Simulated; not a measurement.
## Notes on La4Se3O4

```xyz
11
Lattice="0.0000 0.0000 4.1117 0.0000 -8.6125 0.0000 6.6333 0.0000 2.0559" Properties=species:S:1:pos:R:3 pbc="T T T"
La    0.2388   -4.3062    4.1117
O     1.6318   -4.3062    2.0559
Se    4.1259    0.0000    4.1117
Se    4.7229   -5.5464    4.1117
Se    4.7229   -3.0660    4.1117
La    2.4676   -6.5799    2.0559
La    2.4676   -2.0325    2.0559
La    0.0000    0.0000    0.0000
O     1.2205   -6.5110    4.1117
O     1.2205   -2.1014    4.1117
O     1.1277    0.0000    2.0559
```

The numbers come from plane-wave PAW DFT: r2SCAN, no spin polarisation, 500 eV, 7×3×7 Γ-centred k points, fermi-dirac occupations (width 0.1 eV). Nothing was relaxed.

(1) Where is the largest force?

(2) How is the charge shared?

(3) Is the cell too large or too small?

(4) What is the band gap?

(5) What do density and ELF say about some of the short contacts?

Origin: a database entry at a rescaled volume. Caveats: the mesh misses a band edge that the path finds; f levels without a U or exact exchange are poorly placed.

Answers

(1) The largest is on O2: 0.58 eV/Å, components (-0.58, 0.00, 0.00). It makes 110° with the line to a nearest neighbour, La6 at 2.42 Å.

(2) Bader charges in e: La +2.03 to +2.07, Se -1.20 to -0.77, O -1.36. In the mean La gives up most and O takes most.

(3) The pressure is -1.0 GPa (compression positive), so with the atoms held at these fractions the cell would first shrink.

(4) The gap is 1.86 eV, indirect (the least direct gap found is 1.88 eV).

(5) La–O at 2.34 Å: least valence density 0.48 e/Å³ and ELF 0.22 there. Se–Se at 2.48 Å: least valence density 0.53 e/Å³ and ELF 0.63 there. Se–La at 3.24 Å: least valence density 0.16 e/Å³ and ELF 0.13 there. Both are smooth PAW fields, read partly inside the augmentation spheres.

Cost: the run behind this (11 atoms in its input) took 2.7 min on one thread (processor not recorded). The program was a development build.
